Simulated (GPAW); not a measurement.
The system is W.

```xyz
1
Lattice="0.0000 2.0300 2.0300 2.0300 0.0000 2.0300 2.0300 2.0300 0.0000" Properties=species:S:1:pos:R:3 pbc="T T T"
W     0.0000    0.0000    0.0000
```

This isn't the form of W at room conditions, which is bcc.

```yaml
Program: GPAW 26.7.0
Task: relaxation of cell and atoms
Functional: BLYP
Potentials_or_basis: PAW data sets generated in the run's folder for this functional
Cutoff: 600 eV
Basis: pw
k_mesh: 11 × 11 × 11
Occupations: fermi-dirac, width 0.05 eV
Spin: no spin polarisation
```

At the start: pressure 3.7 GPa; volume 16.73 Å³/atom.

Q: How do energy, volume and symmetry change on relaxing?

A: Over 3 steps the energy falls by 2.6 meV/atom and the volume is 16.96 Å³/atom (+1.4 %); space group Fm-3m (No. 225, to 0.05 Å).

The path:
```
step  energy change (eV)  largest force (eV/Å)  pressure (GPa)  volume (Å³)
   1              0.0000                0.0000            3.68        16.73
   2             -0.0025                0.0000           -0.78        17.01
   3             -0.0026                0.0000           -0.01        16.96
```

Final structure:
```yaml
crystal:
  lattice:
    - [0.00000, 2.03919, 2.03919]
    - [2.03919, 0.00000, 2.03919]
    - [2.03919, 2.03919, 0.00000]
  atoms:
    - { symbol: W, position: [0.00000, 0.00000, 0.00000] }
```

Caveat: the real-space grid changes only in steps as the cell moves.

Timing: the BLYP cell relaxation behind this needed 27 s of wall time on one thread of Arm Neoverse V2. The host was shared with other jobs, which can slow a run.
